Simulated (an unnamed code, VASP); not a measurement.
# B27P26O (O_P) in two plane-wave programs

Wanted: the spread between two codes on one cell, functional and k mesh. Of the first pair: The structure shown is the start of the unnamed-code relaxation below; VASP solves that cell, so the two are compared at the walk's first step.

Calculated with the unnamed code; plane waves, with VASP 6.6.1 beside it; r2SCAN.

### 1. The structure

The cell holds 54 atoms: 27 B, 26 P and 1 O. Its edges and angles: a = 9.623 Å, b = 9.623 Å, c = 9.623 Å, α = 60.0°, β = 60.0°, γ = 60.0°. It derives from BP (BP (F-43m)). Nearest the centre at fractional (0.250, 0.583, 0.583): O54 at 0.05 Å, B17 at 1.97 Å, B9 at 1.98 Å, B15 at 1.99 Å, B18 at 2.01 Å, P30 at 3.17 Å, P33 at 3.17 Å, P29 at 3.17 Å. The cell carries charge +1.

Coordinates:

```xyz
54
Lattice="0.0000 6.8046 6.8046 6.8046 0.0000 6.8046 6.8046 6.8046 0.0000" Properties=species:S:1:pos:R:3 pbc="T T T"
B     6.7899    6.7746    0.0373
B     2.2859    2.2890    0.0419
B     4.5520   11.2962    6.8205
B     2.2751    0.0441    2.2907
B     4.5281    9.0267    9.0904
B     6.7969   11.3007    9.0441
B    11.3196    6.8255    4.5765
B     6.8217    9.0258   11.3408
B     9.0658   11.3583   11.2946
B     6.8135    2.3172    9.0771
B     9.1030    4.5738    9.0593
B     4.5462    6.7780    2.3094
B     9.0231    9.0713    4.5423
B     4.5413    4.5108    4.4937
B     6.7733    6.7850    4.5026
B    11.2997    9.0567    6.7813
B     6.8291    4.4934    6.7975
B     9.0975    6.8436    6.8237
B     6.8124    4.5776   11.3137
B     9.0390    6.8221   11.3084
B    11.3267    9.0646   11.2937
B     9.0365   11.3079    6.7946
B     4.5501    6.7565    6.8049
B     6.7783    9.1094    6.7829
B    11.3112   11.3037    9.0879
B     6.8400    6.8386    9.0635
B     9.0494    9.1004    9.0383
P     3.4257    3.4440    3.4169
P     5.6939    5.6330    3.4258
P     7.9180    7.8932    3.4053
P     5.6730    3.3740    5.7116
P    10.2066    7.9663    5.6288
P     7.9021    3.4264    7.9146
P    10.1971    5.6357    7.9040
P    12.4798    7.9436    7.8891
P     3.3660    5.6621    5.6371
P     5.7082    7.9302    5.6387
P     7.9414   10.1632    5.6947
P     5.6671    5.6239    7.9209
P     7.9545    7.9792    7.9632
P    10.1714   10.2288    7.9663
P     7.9536    5.6248   10.2207
P    10.1600    7.9411   10.2242
P    12.4842   10.2457   10.2369
P     3.4096    7.9537    7.8915
P     5.6332   10.2169    7.9704
P     7.9567   12.4313    7.9226
P     5.6852    7.9469   10.2539
P     7.9099   10.2334   10.1757
P    10.1818   12.4700   10.1638
P     7.9021    7.9485   12.5077
P    10.1958   10.1991   12.4269
P    12.4885   12.4337   12.4503
O     7.9076    5.6922    5.6379
```

### 2. The unnamed code: relaxation, r2SCAN

The unnamed code runs on its PAW soft_1 files.

The two programs are compared at the cell with which this relaxation starts, whose forces are those of its first step.

Input file input.yaml:

```yaml
crystal:
  lattice:
    - [0.0, 2.26818541, 2.26818541]
    - [2.26818541, 0.0, 2.26818541]
    - [2.26818541, 2.26818541, 0.0]
  atoms:
    - { symbol: B, position: [0.0, 0.0, 0.0] }
    - { symbol: P, position: [0.75, 0.75, 0.75] }
  supercell: [3, 3, 3]
  defects: [{ substitution: { at: 9, symbol: O } }]
total_charge: 1
basis:
  ecutwfc: 500
  xc_grid: 2
hamiltonian:
  xc: r2scan
  pseudopotentials: { kind: paw, paw: { folder: soft_1 } }
kpoints:
  mp_grid: { grid: [2, 2, 2], shift: [0.5, 0.5, 0.5] }
scf:
  occupations: { method: fixed }
  max_iter: 100
output:
  forces: true
  charged_corrections: { epsilon: 9.31, static_epsilon: 9.42 }
relax:
  f_tol: 0.02
  max_steps: 80
  random_displacement: { amplitude: 0.05, seed: 4667 }
checkpoint:
  write: "../qp1.relax.run"
  compress: false
  write_wavefunctions: true
  write_every: 100000
```

Command:

```
$ dft run input.yaml --threads 4 --pin off --max-ram 7536MiB --backend cpu --events-out ev --progress --plain --runs-dir out
```

Numbers of over 12 decimals in the logs are rounded to 6 here.

The log of the run:

```text
Engine: dft, aarch64-unknown-linux-gnu
Pseudopotentials: kind: paw
Pseudopotential: B, paw, valence charge 3, recommended cutoff 500 eV (meta_gga), soft_1/B.paw
Pseudopotential: P, paw, valence charge 5, recommended cutoff 500 eV (meta_gga), soft_1/P.paw
Pseudopotential: O, paw, valence charge 6, recommended cutoff 500 eV (meta_gga), soft_1/O.paw
Functional definition: r2SCAN
  parameter k0 = 0.174
  parameter k1 = 0.065
  parameter a1 = 4.9479
  exchange = r2scan_x(k0 = k0, k1 = k1, a1 = a1)
  correlation = r2scan_c
Crystal: 54 atoms, lattice volume = 630.129 Å³
Basis set: ecut = 500 eV, 16049 PW (Γ), exchange–correlation on 144×144×144 points (8 copies of the dense FFT grid, shifted against one another)
Bands: 162, of which v1, the nominal top of the filled ones, is band 108 counted from 1 (107 counted from 0)
Symmetry: 1 space group operations
k-points: 4 of 8 (time reversal used)
Non-local potential: B, projectors of the file, l = 0: 2, l = 1: 2, l = 2: 1
Non-local potential: P, projectors of the file, l = 0: 2, l = 1: 2, l = 2: 1
Non-local potential: O, projectors of the file, l = 0: 2, l = 1: 2, l = 2: 1
PAW form: soft (Blöchl's): semilocal exchange-correlation on the pseudo side does not see the compensation charge
PAW frozen core: B, regenerated for the run's functional (the file was generated under x = pbe(κ = 0.804, μ = 0.219515), c = pbe(β = 0.066725))
PAW frozen core: P, regenerated for the run's functional (the file was generated under x = pbe(κ = 0.804, μ = 0.219515), c = pbe(β = 0.066725))
PAW frozen core: O, regenerated for the run's functional (the file was generated under x = pbe(κ = 0.804, μ = 0.219515), c = pbe(β = 0.066725))
PAW one-centre angular grid: B, 302 points (default); XC on 223 of its mesh's 2233 points in the sphere
PAW one-centre angular grid: P, 302 points (default); XC on 160 Gauss nodes
PAW one-centre angular grid: O, 302 points (default); XC on 160 Gauss nodes
Initial density: superposition of atomic densities (chi_scale 0.1, normalization cell, long waves kept (reshape's long-wave potential 0.46 eV rms))
Initial wavefunctions: pseudopotential atomic-orbital guess
Functional: x = r2scan, c = r2scan; τ floored in thin density (d = 2e-4 eV/Å³)
SCF iter   1: F=—  HF=-24582.045530 eV  |F-HF|=—  |Δ(HF+E_count)|=         —  Δρ=1.06e-1  dr2=1.01e2  dr2_τ=6.72e0  ethr=3.10e-3  ⟨swp⟩=6.5  Hψ=2540  notcnv=0  defer=205
preconditioner: auto → Resta (q_TF=auto, 2.282 Å⁻¹)  ε∞=4.5  [insulator: Δε(μ)=1.192 eV  Ē_g=11.642 eV  n_scr=136 (ndim 8)  ℏωp=21.7 eV  f_vac=0.000  ε∞_Penn≈4.5]
SCF iter   2: F=—  HF=-24567.727209 eV  |F-HF|=—  |Δ(HF+E_count)|=    1.43e1  Δρ=6.80e-2  dr2=2.45e1  dr2_τ=2.74e0  ethr=3.10e-3  ⟨swp⟩=4.2  Hψ=1809  notcnv=0  defer=208
SCF iter   3: F=—  HF=-24564.366893 eV  |F-HF|=—  |Δ(HF+E_count)|=    3.36e0  Δρ=2.95e-2  dr2=5.76e0  dr2_τ=5.63e-1  ethr=3.10e-3  ⟨swp⟩=4.0  Hψ=1306  notcnv=0  defer=206
SCF iter   4: F=—  HF=-24563.823625 eV  |F-HF|=—  |Δ(HF+E_count)|=   5.43e-1  Δρ=7.22e-3  dr2=3.37e-1  dr2_τ=9.04e-3  ethr=2.67e-3  ⟨swp⟩=3.0  Hψ=727  notcnv=0  defer=207
SCF iter   5: F=—  HF=-24563.837573 eV  |F-HF|=—  |Δ(HF+E_count)|=   1.39e-2  Δρ=1.53e-3  dr2=1.27e-2  dr2_τ=7.28e-4  ethr=1.56e-4  ⟨swp⟩=3.2  Hψ=1117  notcnv=0  defer=208
SCF iter   6: F=—  HF=-24563.840299 eV  |F-HF|=—  |Δ(HF+E_count)|=   2.73e-3  Δρ=2.67e-4  dr2=4.37e-4  dr2_τ=2.71e-5  ethr=5.89e-6  ⟨swp⟩=3.0  Hψ=908  notcnv=0  defer=208
SCF iter   7: F=—  HF=-24563.840191 eV  |F-HF|=—  |Δ(HF+E_count)|=   1.08e-4  Δρ=6.00e-5  dr2=2.84e-5  dr2_τ=1.35e-6  ethr=2.02e-7  ⟨swp⟩=2.8  Hψ=1029  notcnv=0  defer=208
SCF iter   8: F=-24563.840189 eV  HF=-24563.840191 eV  |F-HF|=1.71e-6  |Δ(HF+E_count)|=   2.35e-7  Δρ=1.44e-5  dr2=2.58e-6  dr2_τ=7.39e-8  ethr=4.63e-9  ⟨swp⟩=5.0  Hψ=2018  notcnv=0
SCF 1 converged in 8 iterations: F = -24563.840189 eV  dr2 = 2.58e-6
  greatest PAW one-centre occupation: 0.867 electrons in one spin orbital (limit 2), on the O atom at site 9 (counted from 0), in its partial waves of l = 0
relax step   1: F+E_penalty+E_count = -24563.84018891 eV  Δ(F+E_penalty+E_count) = +0.000e0 eV  max|allowed force component| = 2.251e0 eV/Å  Δτ_max = 0.0000 Å  (8 SCF iters, dr2 threshold 1.00e-5 eV, accepted)
Initial density: handed on by an earlier stage of this run
Initial wavefunctions: those handed on with the density
iter 1 solved again at ethr=1.40e-4 eV; its pass at ethr=3.10e-3 eV (dr2=3.03e-1 eV) is discarded
SCF iter   1: F=—  HF=-24565.056627 eV  |F-HF|=—  |Δ(HF+E_count)|=         —  Δρ=7.54e-3  dr2=3.10e-1  dr2_τ=2.22e-1  ethr=1.40e-4  ⟨swp⟩=2.0  Hψ=2473  notcnv=0  defer=206
preconditioner: auto → Resta (q_TF=auto, 2.282 Å⁻¹)  ε∞=4.6  [insulator: Δε(μ)=0.778 eV  Ē_g=11.432 eV  n_scr=136 (ndim 8)  ℏωp=21.7 eV  f_vac=0.000  ε∞_Penn≈4.6]
[...]
k-point 2: bands = [... 104 lower, 7.6647, 7.7609, 8.2643, 8.4157, 9.9163, 10.7877, 11.4315, 11.8106, ... 50 higher]
  k-point 3: bands = [... 104 lower, 7.6647, 7.7609, 8.2643, 8.4157, 9.9163, 10.7877, 11.4315, 11.8106, ... 50 higher]
--- Relaxed structure (16 steps of the walk, 16 accepted, 0 SCFs on fresh bases) ---
  F+E_penalty+E_count = -24565.72641212 eV   max|allowed force component| = 1.173e-2 eV/Å
  atoms:
    - { symbol: B, position: [-0.000389767, -0.00039479, -0.000185615] }
    - { symbol: P, position: [0.248936, 0.248477, 0.248685] }
    - { symbol: B, position: [-0.000739027, 1.7971550466158422e-6, 0.332494] }
    - { symbol: P, position: [0.247164, 0.252639, 0.580396] }
    - { symbol: B, position: [-0.000410203, -0.0016004, 0.667173] }
    - { symbol: P, position: [0.247443, 0.256646, 0.911625] }
    - { symbol: B, position: [-0.000739284, 0.332284, 0.000210455] }
    - { symbol: P, position: [0.247165, 0.580184, 0.252849] }
    - { symbol: B, position: [-0.000914051, 0.332112, 0.332320] }
    - { symbol: O, position: [0.236076, 0.569103, 0.569305] }
    - { symbol: B, position: [-0.00181724, 0.331203, 0.665859] }
    - { symbol: P, position: [0.248681, 0.581709, 0.921394] }
    - { symbol: B, position: [-0.000412417, 0.666963, -0.00139061] }
    - { symbol: P, position: [0.247444, 0.911418, 0.256853] }
    - { symbol: B, position: [-0.00181632, 0.665649, 0.331415] }
    - { symbol: P, position: [0.248685, 0.921182, 0.581917] }
    - { symbol: B, position: [0.022730, 0.653610, 0.653817] }
    - { symbol: P, position: [0.249477, 0.917360, 0.917569] }
    - { symbol: B, position: [0.334027, -0.000511894, -0.000305287] }
    - { symbol: P, position: [0.582643, 0.249326, 0.249535] }
    - { symbol: B, position: [0.333938, -0.00160049, 0.332823] }
    - { symbol: P, position: [0.578392, 0.256644, 0.580676] }
    - { symbol: B, position: [0.335211, 0.00196995, 0.668442] }
    - { symbol: P, position: [0.583192, 0.249397, 0.916425] }
    - { symbol: B, position: [0.333936, 0.332615, -0.00139274] }
    - { symbol: P, position: [0.578391, 0.580468, 0.256854] }
    - { symbol: B, position: [0.332627, 0.331202, 0.331414] }
    - { symbol: P, position: [0.588160, 0.581708, 0.581916] }
    - { symbol: B, position: [0.320580, 0.355765, 0.653813] }
    - { symbol: P, position: [0.584335, 0.582502, 0.917569] }
    - { symbol: B, position: [0.335209, 0.668235, 0.00218072] }
    - { symbol: P, position: [0.583193, 0.916217, 0.249605] }
    - { symbol: B, position: [0.320579, 0.653605, 0.355972] }
    - { symbol: P, position: [0.584337, 0.917359, 0.582710] }
    - { symbol: B, position: [0.348696, 0.681718, 0.681932] }
    - { symbol: P, position: [0.583239, 0.916265, 0.916473] }
    - { symbol: B, position: [0.666473, -0.000501631, -0.000293207] }
    - { symbol: P, position: [0.915993, 0.249018, 0.249227] }
    - { symbol: B, position: [0.666581, -0.000395618, 0.332844] }
    - { symbol: P, position: [0.915452, 0.248478, 0.582169] }
    - { symbol: B, position: [0.666462, -0.000512838, 0.667261] }
    - { symbol: P, position: [0.916302, 0.249327, 0.915875] }
    - { symbol: B, position: [0.666580, 0.332636, -0.000187165] }
    - { symbol: P, position: [0.915452, 0.581961, 0.248687] }
    - { symbol: B, position: [0.666977, 0.332285, 0.332494] }
    - { symbol: P, position: [0.919619, 0.580185, 0.580397] }
    - { symbol: B, position: [0.665373, 0.332614, 0.667170] }
    - { symbol: P, position: [0.923619, 0.580468, 0.911627] }
    - { symbol: B, position: [0.666460, 0.667052, -0.000302762] }
    - { symbol: P, position: [0.916304, 0.915665, 0.249537] }
    - { symbol: B, position: [0.665374, 0.666962, 0.332823] }
    - { symbol: P, position: [0.923620, 0.911418, 0.580678] }
    - { symbol: B, position: [0.668948, 0.668233, 0.668443] }
    - { symbol: P, position: [0.916371, 0.916218, 0.916427] }
```

Run time: 5.9 min. Hardware: 4 threads of Arm Neoverse V1, shared host; peak memory 3 GiB.

### 3. VASP: single point, r2SCAN, start cell, pair 1

The same cell, functional and mesh now go to VASP, with its own data sets.

Lines of VASP's logs that name or quote its potential files are left out.

Input file INCAR:

```
SYSTEM = B27P26O
PREC = Accurate
ENCUT = 580
EDIFF = 1E-06
NELM = 120
ISMEAR = 0
SIGMA = 0.01
LREAL = Auto
ALGO = Normal
METAGGA = R2SCAN
LASPH = .TRUE.
NELECT = 216
NBANDS = 152
LORBIT = 11
LWAVE = .FALSE.
LCHARG = .FALSE.
ISIF = 2
ISYM = 0
GGA_COMPAT = .FALSE.
EFERMI = MIDGAP
LMIXTAU = .TRUE.
KPAR = 4
```

Input file POSCAR:

```
B27P26O
1.0
    0.0000000000      6.8045562257      6.8045562257
    6.8045562257      0.0000000000      6.8045562257
    6.8045562257      6.8045562257      0.0000000000
B P O
27 26 1
Direct
    0.0016117877      0.0038654247      0.9939861618
    0.0032991130      0.0028545579      0.3330874086
    0.9967315282      0.0056058762      0.6633586894
    0.0043834600      0.3322577439      0.0020977856
    0.9985230484      0.3374124519      0.3280454927
    0.9954954447      0.3336296188      0.6652522736
    0.0060489617      0.6665131934      0.9970232445
    0.9952812500      0.6713663387      0.3311473850
    0.9983794682      0.6614734085      0.6708427190
    0.3365997611      0.9973813134      0.0039338348
    0.3328655720      0.9984872636      0.3392997902
    0.3336884030      0.0057009596      0.6624082968
    0.3373067139      0.3302313076      0.9958090581
    0.3279574635      0.3324356394      0.3349518946
    0.3317153867      0.3299941871      0.6654076842
    0.3334729591      0.6631026845      0.9975045397
    0.3278490802      0.6711071742      0.3325036086
    0.3357866295      0.6670210150      0.6699483183
    0.6671160983      0.9955490117      0.0056044801
    0.6680451082      0.9938458147      0.3345347477
    0.6636484218      0.9960765994      0.6684945864
    0.6661711432      0.3323659802      0.9956451238
    0.6621494261      0.3378980089      0.3307846868
    0.6696937095      0.3271214795      0.6690247459
    0.6672349158      0.6683288886      0.9939644117
    0.6658799413      0.6660943564      0.3391178533
    0.6678813209      0.6603835505      0.6695146383
    0.2524119051      0.2497301725      0.2537148556
    0.2472576380      0.2561954729      0.5805753335
    0.2483992260      0.2520514848      0.9115873680
    0.2507552945      0.5886249400      0.2450871805
    0.2489927254      0.5782200734      0.9217397567
    0.2526928198      0.9104372562      0.2508509656
    0.2456155765      0.9159600999      0.5826144819
    0.2463761698      0.9130134713      0.9210253089
    0.5829322837      0.2454994043      0.2491672409
    0.5776100409      0.2510595759      0.5878146741
    0.5817074426      0.2551919541      0.9118806274
    0.5788488432      0.5852035560      0.2476350322
    0.5869509146      0.5833165850      0.5856816180
    0.5895793740      0.5811531081      0.9136435638
    0.5798974054      0.9221394154      0.2467274050
    0.5882268244      0.9143200958      0.5787966723
    0.5877270857      0.9166916685      0.9179875649
    0.9137666431      0.2459749680      0.2551064967
    0.9224807308      0.2488538479      0.5790016085
    0.9109424325      0.2533667065      0.9159595120
    0.9196485109      0.5872654832      0.2482370553
    0.9184438768      0.5769829611      0.5854599283
    0.9149820787      0.5787003398      0.9176191353
    0.9224744850      0.9156609621      0.2456340200
    0.9133694827      0.9128868649      0.5854946109
    0.9108213371      0.9188756463      0.9164435994
    0.2514824543      0.5770585722      0.5850439570
```

Input file KPOINTS:

```
Points of the shifted mesh
8
Reciprocal
 0.2500000000  0.2500000000  0.2500000000 1
 0.2500000000  0.2500000000  0.7500000000 1
 0.2500000000  0.7500000000  0.2500000000 1
 0.2500000000  0.7500000000  0.7500000000 1
 0.7500000000  0.2500000000  0.2500000000 1
 0.7500000000  0.2500000000  0.7500000000 1
 0.7500000000  0.7500000000  0.2500000000 1
 0.7500000000  0.7500000000  0.7500000000 1
```

Potentials, in the order of the species: B, P and O (PBE family, release 64).

Command:

```
$ mpirun -np 8 vasp_std
```

The log of the run:

```text
[banner, memory and clock lines left out]
running    8 mpi-ranks, on    1 nodes
[...]
|                                                                             |
|           W    W    AA    RRRRR   N    N  II  N    N   GGGG   !!!           |
|           W    W   A  A   R    R  NN   N  II  NN   N  G    G  !!!           |
|           W    W  A    A  R    R  N N  N  II  N N  N  G       !!!           |
|           W WW W  AAAAAA  RRRRR   N  N N  II  N  N N  G  GGG   !            |
|           WW  WW  A    A  R   R   N   NN  II  N   NN  G    G                |
|           W    W  A    A  R    R  N    N  II  N    N   GGGG   !!!           |
|                                                                             |
|     For optimal performance we recommend to set                             |
|       NCORE = 2 up to number-of-cores-per-socket                            |
|     NCORE specifies how many cores store one orbital (NPAR=cpu/NCORE).      |
|     This setting can greatly improve the performance of VASP for DFT.       |
[...]
DAV:   5    -0.519609835978E+03   -0.38709E-01   -0.38595E-01  3032   0.128E+00BRMIX: very serious problems
 the old and the new charge density differ
 old charge density:   217.00000 new  216.00000
BRMIX: very serious problems
 the old and the new charge density differ
 old charge density:   217.00000 new  216.00000
BRMIX: very serious problems
 the old and the new charge density differ
 old charge density:   217.00000 new  216.00000
BRMIX: very serious problems
 the old and the new charge density differ
 old charge density:   217.00000 new  216.00000
    0.406E+01
DAV:   6    -0.490704804968E+03    0.28905E+02   -0.24282E+01  2744   0.108E+01    0.247E+01
DAV:   7    -0.461804962617E+03    0.28900E+02   -0.61807E+00  2976   0.630E+00    0.535E+00
DAV:   8    -0.469425579294E+03   -0.76206E+01   -0.97513E+00  2616   0.772E+00    0.247E+00
DAV:   9    -0.468972846521E+03    0.45273E+00   -0.99682E-01  2720   0.284E+00    0.151E+00
[...]
DAV:  20    -0.469150629438E+03   -0.17141E-04   -0.17103E-05  2568   0.163E-02    0.136E-02
DAV:  21    -0.469150632176E+03   -0.27381E-05   -0.13246E-06  2184   0.398E-03    0.154E-02
DAV:  22    -0.469150632578E+03   -0.40109E-06   -0.10194E-06  1592   0.284E-03
   1 F= -.46915063E+03 E0= -.46915063E+03  d E =0.000000E+00
```

Parts of OUTCAR (step 3):

```text
  Total      -17.3336707    -17.5409006    -18.0297638      0.1222848     -0.1765342     -0.6221185
  in kB      -44.0729081    -44.5998145    -45.8428071      0.3109236     -0.4488590     -1.5818100
  external PRESSURE =     -44.8385099 kB  Pullay stress =       0.0000000 kB

 POSITION                                       TOTAL-FORCE (eV/Angst)
 -----------------------------------------------------------------------------------
      6.78994      6.77460      0.03727         0.268875     -0.069057     -0.845561
      2.28594      2.28896      0.04187        -0.708234     -0.013490     -1.253684
      4.55201     11.29618      6.82046        -0.450174      0.492667     -0.957267
      2.27514      0.04410      2.29069        -0.091654     -0.898217     -1.232689
      4.52815      9.02671      9.09045         0.088836      0.762355      0.090921
      6.79695     11.30065      9.04411         0.011079      0.907579      0.246921
     11.31963      6.82546      4.57649         0.553809     -0.919706     -0.884315
      6.82166      9.02576     11.34080        -0.229586      1.225066      0.427064
      9.06582     11.35832     11.29456        -0.509411      0.093531      0.511603
      6.81351      2.31718      9.07715        -0.880934     -0.758956     -0.174046
      9.10305      4.57379      9.05927        -0.655023     -0.833152      0.154634
      4.54619      6.77800      2.30939        -0.244162      0.805272     -0.779232
      9.02312      9.07126      4.54230         0.693910      0.063972     -0.429522
      4.54128      4.51080      4.49368         0.272655      0.460914      1.537843
[...]
-----------------------------------------------------------------------------------
    total drift:                                0.005736      0.004661     -0.006800

  FREE ENERGIE OF THE ION-ELECTRON SYSTEM (eV)
  ---------------------------------------------------
  free  energy   TOTEN  =      -469.1506325775 eV

  energy  without entropy=     -469.1506325775  energy(sigma->0) =     -469.15063258

[... 2 further parts left out ...]
```

The run ends at a pressure of -4.48 GPa, with forces up to 2.4 eV/Å.

(Part 1 of 2 ends here.)

[Lines on the potential files, build, host, timing and source positions are cut from VASP's logs without a mark.]

[Logs are printed without paths, hosts, clocks, repeated set-up lines and the standing remarks that a program may print on its own settings, such as how far it seeks lower states.]

[Hosts, paths, dates, database ids (printed as entryN), source tags and the programs' standing remarks are cut or masked in the printed files.]

[VASP runs that did not converge can be left out without a line of their own.]
